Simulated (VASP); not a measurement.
## YScO3: relaxation of cell and atoms with PBEsol

YScO3:

```
Y Sc O
1.0
     3.59059    0.00000    0.00000
    -1.79529    3.10954    0.00000
     0.00000    0.00000   12.44424
Y Sc O
2 2 6
Cartesian
  0.0000 0.0000 6.2221
  0.0000 0.0000 0.0000
  1.7953 1.0365 9.3332
  0.0000 2.0730 3.1111
  1.7953 1.0365 7.2561
  1.7953 1.0365 11.4102
  0.0000 0.0000 9.3332
  0.0000 0.0000 3.1111
  0.0000 2.0730 5.1881
  0.0000 2.0730 1.0340
```

The cell comes from a database or a generator and needn't be the stable form of this composition.

```
Program                : VASP 6.6.1
Task                   : relaxation of cell and atoms
Functional             : PBEsol
Potentials or basis    : VASP PAW PBE potentials, release 64 (Y_sv, Sc_sv, O)
Cutoff                 : 600 eV
k mesh                 : 6 × 6 × 2
Occupations            : gaussian, width 0.02 eV
Spin                   : no spin polarisation
Further INCAR settings : ALGO = Normal; EDIFF = 1e-07; IBRION = 2; EDIFFG = -0.005; NSW = 90; ISIF = 3
```

```yaml
Relaxed_volume: 13.30 Å³/atom
Relaxed_cell: a = 3.549 Å, b = 3.549 Å, c = 12.197 Å, α = 90.00°, β = 90.00°, γ = 120.00°
Space_group_after_relaxing_to_0.05_Å: P6_3/mmc (No. 194)
Energy_gained_by_relaxing: 12.5 meV/atom
Ionic_steps: 10
Pressure_after_relaxing: 0.0 GPa
Band_gap_on_the_k_mesh: 3.20 eV, direct
```

Forces in eV/Å, atoms in the order of the input:
```
Y    0.000  0.000  0.000
Y    0.000  0.000  0.000
Sc   0.000  0.000  0.000
Sc   0.000  0.000  0.000
O    0.000  0.000  0.002
O    0.000  0.000 -0.002
O    0.000  0.000  0.000
O    0.000  0.000  0.000
O    0.000  0.000 -0.002
O    0.000  0.000  0.002
```

Step by step:
```csv
step,energy change (eV),largest force (eV/Å),pressure (GPa),volume (Å³)
1,0.0000,0.1749,-6.35,138.94
2,-0.0181,0.0284,6.82,128.16
3,-0.1209,0.1083,0.00,133.18
4,-0.1208,0.1067,0.14,133.06
5,-0.1236,0.0360,0.11,133.04
6,-0.1247,0.0527,0.08,133.01
7,-0.1250,0.0197,-0.12,133.13
8,-0.1251,0.0072,-0.05,133.09
9,-0.1251,0.0021,0.05,133.01
10,-0.1251,0.0021,0.00,133.05
```

Final structure:
```
CELL_PARAMETERS angstrom
3.54899 0.00000 0.00000
-1.77449 3.07351 0.00000
0.00000 0.00000 12.19732
ATOMIC_POSITIONS crystal
Y 0.00000 0.00000 0.50000
Y 0.00000 0.00000 0.00000
Sc 0.66667 0.33333 0.75000
Sc 0.33333 0.66667 0.25000
O 0.66667 0.33333 0.58191
O 0.66667 0.33333 0.91809
O 0.00000 0.00000 0.75000
O 0.00000 0.00000 0.25000
O 0.33333 0.66667 0.41809
O 0.33333 0.66667 0.08191
```

Levels at points of the mesh, in eV from the valence-band top:
```tsv
k point	band 36	band 37	band 38	band 39	band 40	band 41	band 42	band 43	band 44	band 45
(0.00, 0.00, 0.00)	-0.72	-0.72	-0.44	-0.44	-0.02	3.96	4.45	5.06	5.06	5.58
(0.50, 0.00, 0.00)	-0.94	-0.90	-0.75	-0.40	-0.34	4.12	4.17	5.16	5.22	5.24
(0.00, 0.00, 0.50)	-0.58	-0.58	-0.58	-0.47	-0.47	4.22	4.22	5.29	5.29	5.29
(0.50, 0.00, 0.50)	-0.90	-0.77	-0.77	-0.49	-0.49	4.14	4.14	5.20	5.20	5.47
```

It took 10 min on 1 thread of Intel(R) Xeon(R) 6975P-C (Granite Rapids), on a shared host, peak memory 0.37 GiB.

Caveat: the PAW data sets were made with another functional, which shifts forces and pressure a little. A k mesh can miss the band edges.
